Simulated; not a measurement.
Runs of the program on TiNi. Symmetry: Pm-3m, No. 221, cubic system. The conventional cell has a = 2.988 Å, b = 2.988 Å, c = 2.988 Å, α = 90.00°, β = 90.00°, γ = 90.00°. Ni (site symmetry m-3m) has 8 Ti at 2.59 Å as nearest neighbours. Ti (site symmetry m-3m) has 8 Ni at 2.59 Å as nearest neighbours. The cell comes from a database or a generator and needn't be the stable form of this composition.

```csv
task,level,potentials or basis,spin,U,cell,k mesh,cutoff (eV),smearing,hubbard projectors,double counting,points for each segment of the path,driver,mesh quality,gap on the mesh (eV),pressure (GPa),moment (μB),V0 of scaled cells (Å³/atom),relaxed volume (Å³/atom),B0 (GPa)
equation of state,r2SCAN,built-in PAW,"collinear, ferromagnetic start",-,as given,9 × 9 × 9,500,fermi-dirac 0.05 eV,-,-,-,-,not flagged,-,-,-,13.37,-,(a)
relaxation of cell and atoms,LDA,built-in PAW,"collinear, ferromagnetic start",-,relaxed,9 × 9 × 9,420,fermi-dirac 0.05 eV,-,-,-,-,not flagged,-,0.0,0.00,-,12.67,-
relaxation of cell and atoms,HSEsol,built-in PAW,"collinear, ferromagnetic start",-,relaxed,5 × 5 × 5,420,fermi-dirac 0.05 eV,-,-,-,-,coarse,none,-,0.00,-,12.96,-
equation of state,PBEsol,built-in PAW,"collinear, ferromagnetic start",-,as given,9 × 9 × 9,420,fermi-dirac 0.05 eV,-,-,-,-,not flagged,-,-,-,13.10,-,176
relaxation of cell and atoms,LDA+U,built-in PAW,"collinear, ferromagnetic start","Ni d U = 2 eV, Ti d U = 6 eV",relaxed,9 × 9 × 9,420,methfessel-paxton 0.2 eV,ortho-atomic (the default),fll (the default),-,-,not flagged,none,0.0,1.88,-,15.23,-
band structure,HSE03,built-in PAW,"collinear, ferromagnetic start",-,as given,5 × 5 × 5,420,fermi-dirac 0.05 eV,-,-,4,-,coarse,none,-,0.00,-,-,-
single point,PBEsol+D4+U,PseudoDojo PBEsol,"collinear, random start","Ni d U = 5.3 eV, Ti d U = 5 eV",as given,9 × 9 × 9,1333,fermi-dirac 0.01 eV,all-electron-ortho-atomic,fll,-,chain,not flagged,none,16.3,1.65,-,-,-
relaxation of cell and atoms,HSE03,built-in PAW,"collinear, ferromagnetic start",-,relaxed,5 × 5 × 5,420,fermi-dirac 0.05 eV,-,-,-,-,coarse,none,-,0.00,-,(b),-
single point,PBEsol0,built-in PAW,"collinear, ferromagnetic start",-,as given,5 × 5 × 5,420,fermi-dirac 0.05 eV,-,-,-,-,coarse,none,-,0.00,-,-,-
density of states,r2SCAN+D3(BJ)+U,built-in PAW,"non-collinear, antiferromagnetic start, SOC","Ni d U = 5 eV, Ti d U = 3 eV",as given,7 × 7 × 7,500,methfessel-paxton 0.2 eV,ortho-atomic (the default),fll (the default),-,-,not flagged,none,2.9,-,-,-,-
equation of state,PBEsol,PseudoDojo standard,"collinear, ferromagnetic start",-,as given,9 × 9 × 9,1333,fermi-dirac 0.05 eV,-,-,-,-,not flagged,-,-,-,13.10,-,176
relaxation of cell and atoms,PBEsol,built-in PAW,"collinear, ferromagnetic start",-,relaxed,9 × 9 × 9,420,fermi-dirac 0.05 eV,-,-,-,-,not flagged,-,0.0,0.00,-,13.10,-
```

Estimate the missing entries.

(a) 170; (b) 13.36.

Caveats: some runs use coarse meshes; the PAW data sets come from PBE, with cores solved anew for the run's functional, which leaves a small shift of forces and pressure (some runs); the magnetic or orbital state may not be the lowest (some runs); the plane-wave basis is chosen anew once the cell has moved, so the energies of steps on either side of that aren't comparable (some runs); the U is typed as a test and isn't derived for this compound (some runs); pairwise dispersion overbinds metals, which lowers pressure and volume (some runs); moments are unreliable in this version under spin-orbit coupling with a hybrid or U, so they aren't listed (some runs); the density of states is complete only up to the lowest level of the last band computed (some runs).

A k mesh can miss the band edges.

A gap of «none» marks a metal or a gap under the smearing width.

Not every run made on this cell is shown here.

Cost: 12 timed runs behind this (inputs of 2 atoms) took 2.3 s to 7.8 min of wall time each (median 46 s), on 2 threads of various AMD EPYC, Arm Neoverse and Intel Xeon processors. Of these: PBEsol cell relaxation, 2.3 s; PBEsol0 single point, 13 s; PBEsol equation of state (2 runs), 14 to 51 s each; HSE03 cell relaxation, 87 s; r2SCAN equation of state, 93 s; LDA+U cell relaxation, 7.8 min. Launch command of the longest: `dft run input.yaml --threads 2 --pin off --max-ram 5632MiB --backend cpu --events-out ev --progress --plain --runs-dir out`. Each time covers all that its run computed. The hosts were shared, so the times are rough. The program was a development build.
